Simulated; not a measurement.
# A run on BaO that went wrong

Someone meant to compute BaO with PBE, plane waves and PAW and wrote this input.

```yaml
crystal:
  lattice:
    - [4.3611560494, 0.0, 0.0]
    - [-2.1805780247, 3.7768719287, 0.0]
    - [0.0, 0.0, 6.605576]
  atoms:
    - { symbol: Ba, position: [0.6666666667, 0.3333333333, 0.489969] }
    - { symbol: Ba, position: [0.3333333333, 0.6666666667, 0.989969] }
    - { symbol: O, position: [0.6666666667, 0.3333333333, 0.885031] }
    - { symbol: O, position: [0.3333333333, 0.6666666667, 0.385031] }
basis:
  ecutwfc: 420
kpoints:
  mp_grid: { grid: [9, 9, 4] }
hamiltonian:
  xc: pbe
scf:
  occupations: { method: gaussian, width: 0.02 }
  max_iter: 12
  convergence: { dr2_threshold: "1e-19 eV" }
output:
  forces: true
  stress: true
  eigenvalues: true
```

From the log (HF is the Harris–Foulkes energy, dr2 the density residual in eV):

```text
Pseudopotential: Ba, paw, valence charge 10, recommended cutoff 420 eV (normal)
Pseudopotential: O, paw, valence charge 6, recommended cutoff 420 eV (normal)
Crystal: 4 atoms, lattice volume = 108.804 Å³
Basis set: ecut = 420 eV, 2153 PW (Γ), exchange–correlation on 60×60×90 points (8 copies of the dense FFT grid, shifted against one another)
Bands: 20, of which v1, the nominal top of the filled ones, is band 16 counted from 1 (15 counted from 0)
Symmetry: 12 space group operations
Space group: P63mc (ITA 186), of the structure as read, at distance tolerance 4.8e-5 Å
k-points: 36 of 324 (time reversal used)
Initial density: superposition of atomic densities, corrected by the library's trained network
SCF iter   1: HF=-13039.036701 eV  Δρ=3.35e-3  dr2=1.59e-2
SCF iter   2: HF=-13039.037700 eV  Δρ=2.72e-3  dr2=5.66e-3
SCF iter   3: HF=-13039.036964 eV  Δρ=6.57e-4  dr2=4.91e-4
SCF iter   4: HF=-13039.037640 eV  Δρ=1.64e-4  dr2=4.39e-5
   ...
SCF iter  10: HF=-13039.037700 eV  Δρ=1.60e-8  dr2=2.50e-13
SCF iter  11: HF=-13039.037700 eV  Δρ=2.77e-9  dr2=6.05e-15
SCF iter  12: HF=-13039.037700 eV  Δρ=1.27e-9  dr2=1.77e-15
Error: did not converge after 12 iterations: dr2 = 1.77e-15 (threshold 1.00e-19), under the density mixer `msr1`, which `scf.mixing.algorithm: auto` chose by the deck's other keys (type `scf.mixing.algorithm: msr1` to keep it); raise `scf.max_iter`, which need not help a stalled SCF …
```

Problem. Which fault does the input hold?
A. A key that the program doesn't know
B. An atom left out of the cell, with fixed occupations
C. A cutoff meant in rydberg typed as eV
D. A charge on a gapped cell under fixed occupations
E. An SCF threshold too tight for the iterations allowed

Solution. E. The residual can't fall so far within the iterations allowed. The cure is the default threshold.

Mended input, as a difference:

```diff
 scf:
-  max_iter: 12
-  convergence: { dr2_threshold: "1e-19 eV" }
```

With the mended input the run converges and gives a gap on the mesh of 2.11 eV, a largest force of 0.003 eV/Å.

This wurtzite form isn't the usual stable structure of the compound.

Cost: two timed runs behind this (inputs of 4 atoms; 1 unconverged or failed) lasted 2.5 s of wall time each, on 2 threads (processor not recorded). The program was a development build.
